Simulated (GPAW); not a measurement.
SrFeO3:

```
Sr Fe O
1.0
     3.82881    0.00000    0.00000
     0.00000    3.82881    0.00000
     0.00000    0.00000    3.82881
Sr Fe O
1 1 3
Cartesian
  0.0000 0.0000 0.0000
  1.9144 1.9144 1.9144
  1.9144 1.9144 0.0000
  1.9144 0.0000 1.9144
  0.0000 1.9144 1.9144
```

The cell is a database's computed one.

Base run:

- Program: GPAW 26.7.0
- Functional: PBEsol
- Potentials or basis: PAW data sets generated in the run's folder for this functional
- Cutoff: 800 eV
- Basis: pw
- k mesh: 6 × 6 × 6
- Occupations: fermi-dirac, width 0.05 eV
- Spin: collinear spin, ferromagnetic start
- Starting moments: [0.0, 3.0, 0.0, 0.0, 0.0] μB
- Hubbard terms: Fe d U = 8 eV

Its results: pressure 10.1 GPa; net moment 4.25 μB per cell; site moments Sr +0.00; Fe +4.19; O +0.00 μB.

Problem. After a change of settings the same cell gave: pressure 1.3 GPa; net moment 4.01 μB per cell; site moments Sr +0.01; Fe +3.45; O +0.10 μB. Which change was it?
A. hubbard terms from Fe d U = 8 eV to Fe d U = 2 eV
B. hubbard terms from Fe d U = 8 eV to none
C. hubbard terms from Fe d U = 8 eV to Fe d U = 6 eV

Solution. A.

Caveats: a cell with one magnetic atom can't hold antiferromagnetic order, which such compounds often take.

Wall-clock times with 5 atoms in the input: PBEsol band structure, 6 min; PBEsol+U band structure (6 runs), 5.6 to 6.3 min each. They ran on one thread of Intel Xeon at 2.5 GHz (Skylake/Cascade Lake). Each time covers all that its run computed. The hosts were shared with other jobs, which can slow a run.
